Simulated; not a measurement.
# ZnCu2SnSe4: the effect of functional

ZnCu2SnSe4:

```
Sn Se Zn Cu
1.0
    -2.84410    2.84410    5.66890
     2.84410   -2.84410    5.66890
     2.84410    2.84410   -5.66890
Sn Se Zn Cu
1 4 1 2
Cartesian
  0.0000 0.0000 5.6689
  -1.4715 1.4715 7.1269
  1.3726 1.3726 -1.4580
  1.4715 -1.4715 7.1269
  1.4715 1.4715 4.2109
  0.0000 0.0000 0.0000
  2.8441 0.0000 2.8344
  0.0000 2.8441 2.8344
```

Alike in all runs:

```yaml
Program: an electronic-structure code
Task: projected density of states
Potentials_or_basis: built-in PAW
k_mesh: 7 × 7 × 7
Occupations: fermi-dirac, width 0.05 eV
Spin: no spin polarisation
```

```csv
functional,cutoff,pressure (GPa),largest force (eV/Å)
LDA,420 eV (not typed: the program's choice for these potentials),?,?
PBEsol,420 eV (not typed: the program's choice for these potentials),-0.3,0.85
r2SCAN,500 eV (not typed: the program's choice for these potentials),0.9,0.69
```

Task: What does the run with functional LDA give?

Result: Pressure -2.4 GPa; largest force 0.86 eV/Å.

Caveats: the run has no spin polarisation; the PAW data sets come from PBE, with cores solved anew for the run's functional, which leaves a small shift of forces and pressure; the density of states is complete only up to the lowest level of the last band computed.

Time and hardware: 3 timed runs behind this (inputs of 8 atoms) took 27 to 44 s of wall time each, on 4 threads of AMD EPYC 9R45 (Zen 5). Launch command: `dft run input.yaml --threads 4 --pin off --max-ram 11264MiB --backend cpu --events-out ev --progress --plain --runs-dir out`. The hosts were shared with other jobs. The program was a development build.
